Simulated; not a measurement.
Computed with DFT PBE+U, scalar-relativistic, plane waves, PAW.

Structure of SrCuO2:

```
Sr Cu O
1.0
     1.82102   -8.12285    0.00000
     1.82102    8.12285    0.00000
     0.00000    0.00000    3.99770
Sr Cu O
2 2 4
Cartesian
  1.8210 -2.7192 0.9994
  1.8210 2.7192 2.9983
  1.8210 -7.1255 0.9994
  1.8210 7.1255 2.9983
  1.8210 7.2016 0.9994
  1.8210 -7.2016 2.9983
  1.8210 -5.2013 0.9994
  1.8210 5.2013 2.9983
```

Cutoff 420 eV; k points 10×10×10 on the computed 8-atom cell (Γ-centred); Gaussian smearing, width 0.10 eV; U_eff Cu 4.00 eV on the d shells (Löwdin-orthogonalised atomic orbitals); no spin polarisation.

Levels along Γ–Y–C0 | Σ0–Γ–Z–A0 | E0–T–Y | Γ–S–R–Z–T, in eV from the Fermi level, sorted by energy at each point. Points in fractions of the primitive reciprocal vectors: Γ (0.000 0.000 0.000), Y (-0.500 0.500 0.000), C0 (-0.263 0.737 0.000), Σ0 (0.263 0.263 0.000), Z (0.000 0.000 0.500), A0 (0.263 0.263 0.500), E0 (-0.263 0.737 0.500), T (-0.500 0.500 0.500), S (0.000 0.500 0.000), R (0.000 0.500 0.500).
```tsv
point	k (1/Å, with 2π)	band 38	band 39	band 40	band 41	band 42	band 43	band 44
Γ	0.000	-1.59	-1.46	-1.45	-1.41	-1.29	2.06	2.79
-	0.055	-1.58	-1.46	-1.45	-1.40	-1.29	2.08	2.81
-	0.111	-1.57	-1.48	-1.45	-1.38	-1.31	2.16	2.84
-	0.166	-1.56	-1.50	-1.45	-1.35	-1.33	2.27	2.90
-	0.221	-1.55	-1.52	-1.44	-1.36	-1.33	2.42	2.96
-	0.276	-1.55	-1.54	-1.44	-1.38	-1.31	2.60	3.02
-	0.332	-1.57	-1.54	-1.43	-1.40	-1.30	2.79	3.04
Y	0.387	-1.58	-1.54	-1.43	-1.40	-1.29	2.90	3.02
-	0.504	-1.63	-1.50	-1.49	-1.40	-1.32	2.99	3.05
-	0.621	-1.75	-1.64	-1.42	-1.39	-1.39	3.15	3.21
-	0.738	-1.88	-1.81	-1.49	-1.36	-1.32	3.29	3.51
-	0.855	-1.95	-1.93	-1.59	-1.33	-1.22	3.44	3.83
-	0.972	-2.00	-1.98	-1.68	-1.30	-1.13	3.61	4.12
-	1.089	-2.03	-2.00	-1.76	-1.27	-1.07	3.75	4.35
C0	1.206	-2.02	-2.00	-1.81	-1.24	-1.06	3.82	4.47
Σ0	1.206	-2.02	-2.00	-1.81	-1.24	-1.06	3.82	4.47
-	1.335	-2.00	-1.99	-1.84	-1.23	-1.10	3.74	4.46
-	1.465	-1.98	-1.91	-1.84	-1.24	-1.19	3.52	4.34
-	1.594	-1.86	-1.81	-1.80	-1.30	-1.27	3.21	4.09
-	1.724	-1.76	-1.70	-1.67	-1.41	-1.30	2.84	3.67
-	1.853	-1.71	-1.54	-1.52	-1.50	-1.34	2.47	3.23
-	1.982	-1.57	-1.57	-1.44	-1.39	-1.36	2.17	2.91
Γ	2.112	-1.59	-1.46	-1.45	-1.41	-1.29	2.06	2.79
-	2.224	-1.51	-1.47	-1.31	-1.25	-1.21	2.15	2.87
-	2.337	-1.67	-1.48	-1.35	-0.80	-0.73	2.41	3.08
-	2.449	-1.88	-1.47	-1.39	-0.35	-0.20	2.80	3.42
-	2.561	-2.03	-1.42	-1.41	0.07	0.23	3.27	3.88
-	2.673	-2.05	-1.38	-1.35	0.41	0.54	3.79	4.40
-	2.785	-2.09	-1.33	-1.31	0.63	0.70	4.28	4.76
Z	2.898	-2.13	-1.30	-1.30	0.73	0.73	4.64	4.64
-	3.027	-2.10	-1.31	-1.31	0.73	0.73	4.53	4.53
-	3.157	-2.05	-1.33	-1.33	0.74	0.74	4.17	4.17
-	3.286	-1.97	-1.37	-1.37	0.74	0.74	3.69	3.69
-	3.416	-1.88	-1.41	-1.41	0.75	0.75	3.20	3.20
-	3.545	-1.80	-1.44	-1.44	0.75	0.75	2.81	2.81
-	3.674	-1.77	-1.44	-1.44	0.76	0.76	2.59	2.59
A0	3.804	-1.79	-1.43	-1.43	0.76	0.76	2.58	2.58
E0	3.804	-1.79	-1.43	-1.43	0.76	0.76	2.58	2.58
-	3.921	-1.83	-1.42	-1.42	0.76	0.76	2.77	2.77
-	4.038	-1.89	-1.43	-1.43	0.77	0.77	3.12	3.12
-	4.155	-1.97	-1.43	-1.43	0.77	0.77	3.56	3.56
-	4.272	-2.02	-1.43	-1.43	0.77	0.77	4.03	4.03
-	4.389	-2.04	-1.42	-1.42	0.77	0.77	4.43	4.43
-	4.506	-2.05	-1.41	-1.41	0.77	0.77	4.70	4.70
T	4.623	-2.05	-1.41	-1.41	0.77	0.77	4.79	4.79
-	4.735	-1.98	-1.47	-1.40	0.64	0.78	4.59	4.79
-	4.848	-1.90	-1.56	-1.44	0.40	0.65	4.20	4.51
-	4.960	-1.83	-1.63	-1.52	0.06	0.35	3.78	4.05
-	5.072	-1.82	-1.64	-1.54	-0.34	-0.09	3.44	3.59
-	5.184	-1.68	-1.62	-1.49	-0.76	-0.65	3.20	3.22
-	5.297	-1.59	-1.53	-1.43	-1.21	-1.11	2.99	3.06
Y	5.409	-1.58	-1.54	-1.43	-1.40	-1.29	2.90	3.02
Γ	5.409	-1.59	-1.46	-1.45	-1.41	-1.29	2.06	2.79
-	5.535	-1.57	-1.56	-1.44	-1.39	-1.35	2.17	2.90
-	5.661	-1.71	-1.52	-1.51	-1.50	-1.35	2.46	3.20
-	5.788	-1.78	-1.69	-1.62	-1.42	-1.31	2.83	3.61
-	5.914	-1.87	-1.85	-1.71	-1.33	-1.25	3.19	4.01
-	6.040	-1.98	-1.94	-1.77	-1.29	-1.16	3.50	4.27
-	6.167	-2.04	-2.00	-1.81	-1.26	-1.08	3.73	4.42
S	6.293	-2.05	-2.02	-1.82	-1.26	-1.05	3.81	4.47
-	6.405	-2.04	-2.03	-1.85	-1.11	-0.85	3.75	4.33
-	6.517	-2.00	-1.99	-1.86	-0.78	-0.42	3.58	3.97
-	6.630	-1.96	-1.84	-1.78	-0.38	0.03	3.33	3.53
-	6.742	-1.87	-1.68	-1.66	0.01	0.40	3.06	3.12
-	6.854	-1.79	-1.54	-1.53	0.35	0.66	2.81	2.81
-	6.966	-1.75	-1.44	-1.44	0.60	0.77	2.62	2.64
R	7.079	-1.77	-1.41	-1.41	0.75	0.75	2.56	2.56
-	7.205	-1.78	-1.41	-1.41	0.75	0.75	2.66	2.66
-	7.331	-1.84	-1.41	-1.41	0.75	0.75	2.92	2.92
-	7.457	-1.91	-1.40	-1.40	0.75	0.75	3.32	3.32
-	7.584	-1.99	-1.37	-1.37	0.74	0.74	3.78	3.78
-	7.710	-2.06	-1.33	-1.33	0.74	0.74	4.22	4.22
-	7.836	-2.11	-1.31	-1.31	0.73	0.73	4.54	4.54
Z	7.963	-2.13	-1.30	-1.30	0.73	0.73	4.64	4.64
-	8.018	-2.12	-1.31	-1.31	0.73	0.73	4.65	4.65
-	8.073	-2.12	-1.32	-1.32	0.74	0.74	4.67	4.67
-	8.128	-2.10	-1.34	-1.34	0.75	0.75	4.70	4.70
-	8.184	-2.08	-1.36	-1.36	0.76	0.76	4.73	4.73
-	8.239	-2.06	-1.38	-1.38	0.76	0.76	4.76	4.76
-	8.294	-2.05	-1.40	-1.40	0.77	0.77	4.78	4.78
T	8.349	-2.05	-1.41	-1.41	0.77	0.77	4.79	4.79
```

Spin polarisation was left out, and a magnetic state may lie lower.

Cost: 1 run of about 6 core-minutes, on Arm Neoverse V2 (shared hosts).